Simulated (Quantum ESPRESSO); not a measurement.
The system is CuCl2.

```
Cu Cl
1.0
    -2.25486    2.25486    6.85990
     2.25486   -2.25486    6.85990
     2.25486    2.25486   -6.85990
Cu Cl
1 2
Direct
  0.00000 0.00000 0.00000
  0.00000 0.50000 0.50000
  0.50000 0.00000 0.50000
```

Measurements of this composition are mostly on another form, of space group No. 12.

```yaml
Program: Quantum ESPRESSO 7.5
Task: single point
Functional: PBE
Potentials_or_basis: SSSP 1.3 efficiency PBE
Cutoff: 748 eV
Density_cutoff: 5987 eV
k_mesh: 8 × 8 × 8
Occupations: fermi-dirac, width 0.05 eV
Spin: no spin polarisation
```

On this cell: pressure 0.2 GPa; largest force under 0.003 eV/Å; band gap on the k mesh none (metal or under the smearing width).

The same run follows on a disturbed copy (atoms moved at random, drawn with an rms of 0.05 Å):

```
Cu Cl
1.0
    -2.25486    2.25486    6.85990
     2.25486   -2.25486    6.85990
     2.25486    2.25486   -6.85990
Cu Cl
1 2
Direct
  0.99872 0.00092 0.99175
  0.99851 0.50922 0.51018
  0.49498 0.00372 0.50176
```

What changes?

The energy (extrapolated to zero smearing) moves by +4.9 meV/atom; pressure 0.3 GPa; largest force 0.564 eV/Å; band gap on the k mesh none (metal or under the smearing width).

Forces on the atoms (eV/Å):
```
Cu   0.489  0.044  0.038
Cl  -0.563 -0.003 -0.020
Cl   0.075 -0.041 -0.018
```

Stress tensor (GPa, compression positive):
```
 0.60 -0.01  0.04
-0.01  0.38  0.00
 0.04  0.00 -0.07
```

Caveats: an odd number of electrons without spin polarisation forces a metal; a magnetic or distorted state may lie lower; the run has no spin polarisation; semilocal functionals often make such compounds metallic where correlation or magnetic order opens a gap, which also shifts bond lengths.

Cost: of two timed runs behind this (PBE single point; inputs of 3 atoms), the shorter took 3.9 min of wall time and the longer 15 min, on 2 MPI ranks of Arm Neoverse V1. Launch command: `OMP_NUM_THREADS=1 mpirun -n 2 pw.x -nk 2 -in pw.in > pw.out`. The hosts were shared with other jobs.
